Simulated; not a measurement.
**CaNi2 under changes of volume**

One of the cells (15.073 Å³/atom); the others are scaled copies at fixed shape and fractional positions:

```
Ni Ca
1.0
     0.00000    3.56266    3.56266
     3.56266    0.00000    3.56266
     3.56266    3.56266    0.00000
Ni Ca
4 2
Direct
  0.12500 0.12500 0.62500
  0.12500 0.62500 0.12500
  0.62500 0.12500 0.12500
  0.12500 0.12500 0.12500
  0.75000 0.75000 0.75000
  0.50000 0.50000 0.50000
```

The cell is a database's computed one.

- Program: an electronic-structure code
- Functional: PBE
- Potentials or basis: PseudoDojo stringent (PBE files)
- Cutoff: 1415 eV
- Density cutoff: 5660 eV
- k mesh: 7 × 7 × 7
- Occupations: fermi-dirac, width 0.05 eV
- Spin: collinear spin, ferromagnetic start
- Starting moments: [1.0, 1.0, 1.0, 1.0, 0.0, 0.0] μB

```csv
volume (Å³/atom),energy over the lowest point (meV/atom),pressure (GPa)
14.169,39.49,10.3
14.470,22.84,7.6
14.772,11.03,5.1
15.073,3.57,2.9
15.375,?,?
15.676,0.00,-0.8
15.978,3.15,-2.4
```

Problem. What does the run at 15.375 Å³/atom give?

Solution. Energy over the lowest point 0.03 meV/atom; pressure 1.0 GPa.

Worked out: A Birch-Murnaghan fit of order 3 (a polynomial in V^(-2/3)) to the other rows has its minimum at 15.53 Å³/atom with B0 = V·E''(V) = 91 GPa and B' = 4.5. It gives 0.03 meV/atom at 15.375 Å³/atom, against the run's 0.03, and -dE/dV = 0.9 GPa, against 1.0.

Energies are extrapolated to zero smearing.

Caveats: the starting moments weren't kept.

Time and hardware: 7 timed runs behind this (PBE single point; inputs of 6 atoms) took 36 to 51 s of wall time each (median 44 s), on 2 threads of AMD EPYC 7R43 (Zen 3). Launch command: `dft run input.yaml --threads 2 --pin off --max-ram 5120MiB --backend cpu --events-out ev --progress --plain --runs-dir out`. The hosts were shared, and the program was a development build.
